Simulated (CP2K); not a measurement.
## FeI2 under changes of volume

One of the cells (31.804 Å³/atom); the others are scaled copies at fixed shape and fractional positions:

```
CELL_PARAMETERS angstrom
4.04000 0.00000 0.00000
-2.02000 3.49874 0.00000
0.00000 0.00000 6.75000
ATOMIC_POSITIONS crystal
I 0.66667 0.33333 0.75000
I 0.33333 0.66667 0.25000
Fe 0.00000 0.00000 0.00000
```

```yaml
Program: CP2K 2026.2
Functional: PBEsol
Potentials_or_basis: POTENTIAL_UZH I GTH-PBE-q7, Fe GTH-PBE-q16; TZVP-MOLOPT-PBE-GTH basis
Density_cutoff: 6803 eV
k_mesh: 8 × 8 × 4
Occupations: fermi-dirac, width 0.05 eV
Spin: collinear spin, ferromagnetic start
Starting_moments: "[0.0, 0.0, 3.0] μB"
```

| volume (Å³/atom) | energy over the lowest point (meV/atom) | pressure (GPa) | largest force (eV/Å) |
| --- | --- | --- | --- |
| 29.895 | 0.00 | -0.7 | 0.368 |
| 30.531 | 4.48 | -1.5 | 0.475 |
| 31.167 | 12.51 | -2.2 | 0.572 |
| 31.804 | 22.63 | -2.8 | 0.661 |
| 32.440 | ? | ? | ? |
| 33.076 | 49.73 | -3.9 | 0.817 |
| 33.712 | 66.10 | -4.3 | 0.885 |

Task: What does the run at 32.440 Å³/atom give?

Result: Energy over the lowest point 35.16 meV/atom; pressure -3.4 GPa; largest force 0.743 eV/Å.

Worked out: A Birch-Murnaghan fit of order 3 (a polynomial in V^(-2/3)) to the other rows has its minimum at 29.35 Å³/atom, just outside them, with B0 = V·E''(V) = 44 GPa and B' = 5.2 at fixed shape and positions, which overstates the stiffness. It gives 35.23 meV/atom at 32.440 Å³/atom, against the run's 35.16, and -dE/dV = -3.4 GPa, against -3.4.

Energies are extrapolated to zero smearing.

Caveats: the potentials were made for another functional, which shifts forces and pressure; the cell's inner coordinates are idealised or old, which leaves forces on the atoms; this functional lacks dispersion, which binds the layers, so the pressure and a relaxed spacing across them are unreliable; the basis of atomic orbitals isn't converged, which shifts pressures, moduli and gaps.

Time and hardware: 7 timed runs behind this (PBEsol single point; inputs of 3 atoms) needed 45 s to 3.6 min of wall time each (median 53 s), on one thread of Arm Neoverse V1. Launch command: `OMP_NUM_THREADS=1 cp2k.psmp -i fei2_eos.inp -o fei2_eos.out`. The hosts were shared, so the times are rough.
